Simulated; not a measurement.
Runs of the program on TiCo3. It takes space group Pm-3m (No. 221, cubic). Conventional cell: a = 3.571 Å, b = 3.571 Å, c = 3.571 Å, α = 90.00°, β = 90.00°, γ = 90.00°. Co (site symmetry 4/mmm) is surrounded by 8 Co at 2.53 Å and 4 Ti at 2.53 Å. Around Ti (site symmetry m-3m) lie 12 Co at 2.53 Å.

```tsv
spin	fixed moment (μB)	k mesh	gap on the mesh (eV)	pressure (GPa)	moment (μB)
collinear, antiferromagnetic start	-	8 × 8 × 8	none	-3.9	2.50
collinear, ferrimagnetic start	-	8 × 8 × 8	none	-3.9	2.50
collinear, random start	-	8 × 8 × 8	none	-7.8	0.92
collinear, program default start	0.0	6 × 6 × 6	-	-8.2	0.00
collinear, ferromagnetic start	1.8	6 × 6 × 6	-	-5.9	1.80
collinear, ferromagnetic start	10.5	6 × 6 × 6	-	41.7	10.50
collinear, ferromagnetic start	-	8 × 8 × 8	none	-3.9	2.50
collinear, ferromagnetic start	7.0	6 × 6 × 6	-	(b)	7.00
collinear, ferromagnetic start	3.5	6 × 6 × 6	-	0.1	3.50
non-collinear, random start	-	6 × 6 × 6	none	(a)	2.60
off	-	8 × 8 × 8	none	-8.4	-
```

Alike in all rows: task single point; level PBEsol; potentials or basis built-in PAW; cell as given; cutoff (eV) 420; smearing fermi-dirac 0.05 eV.

Question: Fill in the values left out.

Answer: (a) -3.6; (b) 19.5.

Caveats: the PAW data sets come from PBE, with cores solved anew for the run's functional, which leaves a small shift of forces and pressure; the starting moments weren't kept (some runs); the total moment is fixed, so each spin has its own Fermi level (some runs); the thresholds are loose for stress (some runs); the pressure on the cell as given is tens of GPa (some runs).

A gap of «none» marks a metal or a gap under the smearing width.

Cost: 11 timed runs behind this (PBEsol single point; inputs of 4 atoms) needed 1.3 to 86 s of wall time each (median 3.3 s), on 2 threads of Arm Neoverse V2. Launch command: `dft run input.yaml --threads 2 --pin off --max-ram 5632MiB --backend cpu --events-out ev --progress --plain --runs-dir out`. The hosts were shared, and the program was a development build.
